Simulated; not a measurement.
## Zn3N2, one structure, two calculations

Cell: a computed structure from the Materials Project (it need not be an observed phase), taken as it stands.

Space group Pnma (No. 62); a = 12.0205, b = 3.4052, c = 5.9000 Å.

| site | Wyckoff | site symmetry | x | y | z |
| --- | --- | --- | --- | --- | --- |
| Zn1 | 4c | .m. | 0.0768 | 0.7500 | 0.0899 |
| Zn3 | 4c | .m. | 0.2468 | 0.7500 | 0.7511 |
| Zn4 | 4c | .m. | 0.4186 | 0.7500 | 0.0760 |
| N13 | 4c | .m. | 0.2475 | 0.7500 | 0.0845 |
| N14 | 4c | .m. | 0.0025 | 0.7500 | 0.7473 |

One atom of each set is listed.

First run. The numbers come from a DFT calculation (PBE, plane waves and PAW, scalar-relativistic, 420 eV cutoff, Γ-centred 3×8×5 k-points, Fermi–Dirac smearing 0.02 eV).

| site | V_zz (10²¹ V/m²) | η |
| --- | --- | --- |
| Zn1 | -3.49 | 0.29 |
| Zn3 | 17.92 | 0.00 |
| Zn4 | -3.51 | 0.26 |
| N13 | 2.85 | 0.01 |
| N14 | -1.87 | 0.03 |

Second run. The same atoms and settings, except that the mesh is 3×10×6 and the Fermi–Dirac smearing is 0.05 eV.

Problem. Given the first result, estimate the second.

Solution. 

| site | V_zz | η | change of V_zz |
| --- | --- | --- | --- |
| Zn1 | -3.50 | 0.29 | -0.01 |
| Zn3 | 17.89 | 0.00 | -0.03 |
| Zn4 | -3.52 | 0.27 | -0.01 |
| N13 | 2.83 | 0.01 | -0.02 |
| N14 | -1.89 | 0.02 | -0.02 |

No V_zz moves by more than 0.03. In per cent, |V_zz| changes by 0 on Zn, -1 on N (all sites that start above 2).

Semilocal functionals make gaps too small and can close them, so the real compound need not be a metal.

Of two timed runs behind this (inputs of 20 atoms), the shorter took 38 s of wall time and the longer 64 s, on one thread of Intel Xeon 6975P-C (Granite Rapids). Launch command: `dft run input.yaml --threads 1 --pin off --max-ram 2560MiB --backend cpu --events-out ev --progress --plain --runs-dir out`. The hosts were shared, so the times are rough. The program was a development build.
